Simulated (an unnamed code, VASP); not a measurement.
RbCl: VASP beside the unnamed code

INCAR

```
PREC = Accurate
ENCUT = 520
EDIFF = 1E-6
ISMEAR = 0
SIGMA = 0.05
LREAL = False
LASPH = True
NELM = 100
ALGO = Normal
ISIF = 2
LWAVE = False
LCHARG = True
GGA = PS
LELF = True
LVHAR = True
NBANDS = 15
```

KPOINTS

```
regular mesh
0
Gamma
  6 6 6
```

POSCAR

```
RbCl
1.0
    3.8848681765      0.0000000000      0.0000000000
    0.0000000000      3.8848681765      0.0000000000
    0.0000000000      0.0000000000      3.8848681765
Rb Cl
1 1
Direct
    0.0000000000      0.0000000000      0.0000000000
    0.5000000000      0.5000000000      0.5000000000
```

Input for the unnamed code:

```yaml
crystal:
  lattice:
    - [3.8848681765, 0.0, 0.0]
    - [0.0, 3.8848681765, 0.0]
    - [0.0, 0.0, 3.8848681765]
  atoms:
    - { symbol: Rb, position: [0.0, 0.0, 0.0] }
    - { symbol: Cl, position: [0.5, 0.5, 0.5] }
basis:
  ecutwfc: 420
kpoints:
  mp_grid: { grid: [6, 6, 6] }
hamiltonian:
  xc: pbesol
scf:
  occupations: { method: gaussian, width: 0.05 }
output:
  forces: true
  stress: true
  eigenvalues: true
```

Measurements of this composition are mostly on another form, of space group No. 225.

Alike in both runs: task single point; functional PBEsol; k mesh 6 × 6 × 6; occupations gaussian, width 0.05 eV; no spin polarisation.

```csv
,VASP,unnamed code
version,VASP 6.6.1,unnamed code
potentials or method,"VASP PAW PBE potentials, release 64 (Rb_sv, Cl)","scalar-relativistic, plane waves, PAW"
plane-wave cutoff (eV),520,420
valence electrons in the cell,16,16
```

The unnamed code gave:

| Property | Result |
| --- | --- |
| gap on the k mesh at the Fermi level (eV) | 4.95 |
| least direct gap on the mesh (eV) | 5.04 |
| pressure (GPa) | 0.0 |

Task: Which values does VASP return?

Result: gap on the k mesh at the Fermi level (eV): 4.94; least direct gap on the mesh (eV): 5.03; pressure (GPa): 0.1.

Caveats: the PAW data sets were made with another functional, which shifts forces and pressure a little (VASP). As with any semilocal functional, this PBEsol gap is likely too small. A k mesh can miss the band edges.

How long it took:

- unnamed code: 1.1 s of wall time on 1 thread of an Intel Xeon Platinum 8375C (Ice Lake), started by `dft run input.yaml --threads 1 --pin off --max-ram 2048MiB --backend cpu --events-out ev --progress --plain --runs-dir out`.

Each time is that of a single run on a host shared with other jobs, which can slow it. A run may also have computed things that aren't shown. The unnamed code was a development build.
